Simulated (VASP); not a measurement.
# Find the fault: BAs, MP2 pressure from two volumes

BAs, F-43m (no. 216), 2 atoms in the cell. HF, MP2 total energies; PAW potentials As_GW, B_GW (PBE set).

The run ends normally, but its results are wrong: MP2 pressure 10.68 in place of 0.71 GPa.

The input:

INCAR.step1:
```
ISMEAR = 0 ; SIGMA = 0.01
EDIFF = 1E-7 ; PREC = Accurate
LASPH = True ; LREAL = False
LCHARG = False ; ENCUT = 300
GGA = PE ; LWAVE = True
ALGO = Normal
```

INCAR.step2:
```
ISMEAR = 0 ; SIGMA = 0.01
EDIFF = 1E-6 ; PREC = Accurate
LASPH = True ; LREAL = False
LCHARG = False ; ENCUT = 300
GGA = PE ; LHFCALC = True
AEXX = 1.0 ; ALDAC = 0.0
AGGAC = 0.0 ; HFRCUT = -1
PRECFOCK = Fast ; ALGO = All
LWAVE = False ; KPAR = 4
```

INCAR.step3:
```
ISMEAR = 0 ; SIGMA = 0.01
EDIFF = 1E-6 ; PREC = Accurate
LASPH = True ; LREAL = False
LCHARG = False ; ENCUT = 300
GGA = PE ; LWAVE = True
ALGO = Normal
```

INCAR.step4, as INCAR.step3 but for:
```
- EDIFF = 1E-6
- ALGO = Normal
+ EDIFF = 1E-7
+ PRECFOCK = Fast
+ LORBITALREAL = True
+ ALGO = All
```

INCAR.step5, as INCAR.step4 but for:
```
- EDIFF = 1E-7
- ALGO = All
+ EDIFF = 1E-8
+ ALGO = Exact
+ NELM = 1
+ NBANDS = 331
```

INCAR.step6:
```
ISMEAR = 0 ; SIGMA = 0.01
EDIFF = 1E-8 ; PREC = Accurate
LASPH = True ; LREAL = False
LCHARG = False ; ENCUT = 300
ALGO = ACFDTRK ; NOMEGA = 6
PRECFOCK = Fast ; LORBITALREAL = True
GGA = PE ; LHFCALC = True
AEXX = 1.0 ; ALDAC = 0.0
AGGAC = 0.0 ; LMP2LT = True
KPAR = 2 ; NBANDS = 332
LWAVE = False
```

INCAR.step11:
```
ISMEAR = 0 ; SIGMA = 0.01
EDIFF = 1E-8 ; PREC = Accurate
LASPH = True ; LREAL = False
LCHARG = False ; ENCUT = 300
GGA = PE ; PRECFOCK = Fast
LORBITALREAL = True ; ALGO = Exact
NELM = 1 ; NBANDS = 342
LWAVE = True
```

INCAR.step12:
```
ISMEAR = 0 ; SIGMA = 0.01
EDIFF = 1E-8 ; PREC = Accurate
LASPH = True ; LREAL = False
LCHARG = False ; ENCUT = 300
ALGO = ACFDTRK ; NOMEGA = 6
PRECFOCK = Fast ; LORBITALREAL = True
GGA = PE ; LHFCALC = True
AEXX = 1.0 ; ALDAC = 0.0
AGGAC = 0.0 ; LMP2LT = True
KPAR = 2 ; NBANDS = 344
LWAVE = False
```

KPOINTS.step1:
```
Automatic mesh
0
Gamma
  4 4 4
  0 0 0
```

KPOINTS.step3:
```
Automatic mesh
0
Gamma
  2 2 2
  0 0 0
```

POSCAR.step1:
```
BAs
1.0
    0.0000000000      2.3643720878      2.3643720878
    2.3643720878      0.0000000000      2.3643720878
    2.3643720878      2.3643720878      0.0000000000
As B
1 1
Direct
    0.7500000000      0.7500000000      0.7500000000
    0.0000000000      0.0000000000      0.0000000000
```

POSCAR.step7:
```
BAs
1.0
    0.0000000000      2.4121500529      2.4121500529
    2.4121500529      0.0000000000      2.4121500529
    2.4121500529      2.4121500529      0.0000000000
As B
1 1
Direct
    0.7500000000      0.7500000000      0.7500000000
    0.0000000000      0.0000000000      0.0000000000
```

Commands (each step's output is kept before the next begins):
```
cat potpaw_PBE.64/As_GW/POTCAR potpaw_PBE.64/B_GW/POTCAR > POTCAR
cp INCAR.step1 INCAR
cp KPOINTS.step1 KPOINTS
cp POSCAR.step1 POSCAR
mpirun -np 4 vasp_std > vasp.out
cp INCAR.step2 INCAR
mpirun -np 4 vasp_std > vasp.out
rm WAVECAR CHG
cp INCAR.step3 INCAR
cp KPOINTS.step3 KPOINTS
mpirun -np 4 vasp_std > vasp.out
cp INCAR.step4 INCAR
mpirun -np 4 vasp_std > vasp.out
cp INCAR.step5 INCAR
mpirun -np 4 vasp_std > vasp.out
cp INCAR.step6 INCAR
mpirun -np 4 vasp_std > vasp.out
rm WAVECAR CHG
cp INCAR.step1 INCAR
cp KPOINTS.step1 KPOINTS
cp POSCAR.step7 POSCAR
mpirun -np 4 vasp_std > vasp.out
cp INCAR.step2 INCAR
mpirun -np 4 vasp_std > vasp.out
rm WAVECAR CHG
cp INCAR.step3 INCAR
cp KPOINTS.step3 KPOINTS
mpirun -np 4 vasp_std > vasp.out
cp INCAR.step4 INCAR
mpirun -np 4 vasp_std > vasp.out
cp INCAR.step11 INCAR
mpirun -np 4 vasp_std > vasp.out
cp INCAR.step12 INCAR
mpirun -np 4 vasp_std > vasp.out
```

## Answer

Cause: MP2 on PBE orbitals in place of Hartree-Fock. MP2 is defined on Hartree-Fock orbitals and levels. PBE's smaller gaps make the correlation too large.

Changes that mend it:
```
(steps 4 and 5 and 10 and 11)
+ LHFCALC = True
+ AEXX = 1.0
+ ALDAC = 0.0
+ AGGAC = 0.0
+ HFRCUT = -1
```

The working inputs serve as the yardstick here. Their own meshes and cutoffs needn't be converged.

Run times: 3 timed runs behind this (inputs of 2 atoms) took 2.4 to 87 min of wall time each, on 4 MPI ranks of Intel Xeon Platinum 8488C (Sapphire Rapids). For example: HF relaxation, 87 min. The hosts were shared with other jobs.
